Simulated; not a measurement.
Space group Pmmn:1 (No. 59). a = 3.249 Å, b = 3.929 Å, c = 7.775 Å, α = 90.00°, β = 90.00°, γ = 90.00°
```json
{"atom": "Ti", "site": "2b", "symmetry": "mm2", "x": "0.0000", "y": "0.5000", "z": "0.0990"}
{"atom": "N", "site": "2a", "symmetry": "mm2", "x": "0.5000", "y": "0.5000", "z": "0.9502"}
{"atom": "Cl", "site": "2a", "symmetry": "mm2", "x": "0.5000", "y": "0.5000", "z": "0.3344"}
```

Equation of state of this TiNCl structure (not necessarily the ground state), with shape and atoms relaxed at each volume where symmetry leaves them free. Computed with DFT PBE+D3(BJ), scalar-relativistic, plane waves, PAW.

Settings: cutoff 420 eV, Γ-centred mesh 8×8×4 on the computed 6-atom cell, Gaussian smearing of 0.02 eV; no spin polarisation.

```csv
V (Å³/atom),E − E(largest V) (meV/atom),P (GPa),gap on mesh (eV)
14.556,26.14,6.96,0.58
15.052,8.74,4.43,0.59
15.548,-1.74,2.47,0.59
16.045,-6.93,1.02,0.60
16.541,-8.34,-0.02,0.60
17.037,-7.20,-0.69,0.60
17.533,-4.56,-1.05,0.60
18.195,0.00,-1.21,0.60
```

Problem. Fit a third-order Birch–Murnaghan equation to E(V).

Solution. V0 = 16.54 Å³/atom, B0 = 27 GPa, B0' = 13.2. B0' is unusual or poorly fixed by this range.

Cost: 8 runs of about 25 core-minutes in all, on Intel Xeon Processor @ 2.50GHz (Skylake/Cascade Lake) (shared hosts).